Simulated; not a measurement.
## BaHg: tuning algorithm

The system is BaHg, a slab with vacuum.

```
Ba Hg
1.0
     4.17876    0.00000    0.00000
     0.00000    5.90966    0.00000
     0.00000    0.00000   23.86449
Ba Hg
4 4
Direct
  0.00000 0.50000 0.31427
  0.00000 0.00000 0.43809
  0.00000 0.50000 0.56191
  0.00000 0.00000 0.68573
  0.50000 0.00000 0.31427
  0.50000 0.50000 0.43809
  0.50000 0.00000 0.56191
  0.50000 0.50000 0.68573
```

- Program: an electronic-structure code
- Task: tuning run
- Functional: LDA
- Potentials or basis: built-in PAW
- Cutoff: 420 eV (not typed: the program's choice for these potentials)
- k mesh: 5 × 4 × 1
- Occupations: fermi-dirac, width 0.1 eV
- Spin: no spin polarisation

These are the settings of the first run; the series varies algorithm, with any setting tied to it.

Hardware: 8 threads of Arm Neoverse N1.

```
     algorithm  energy less the last converged row (meV/atom)  SCF cycles  wall time (s)  peak memory (GiB)
          auto                                           0.00           8            5.6                  2
density_mixing                                           0.00           8            5.6                  2
    direct_min                                           0.00           7             32                2.3
```

Fastest here: auto (5.6 s), level within noise with density_mixing; slowest of those that converged: direct_min (32 s). These are single runs, one after another on one machine, so differences under about a fifth mean little.

 The run has no spin-orbit coupling, so splittings on Ba, Hg are missing.
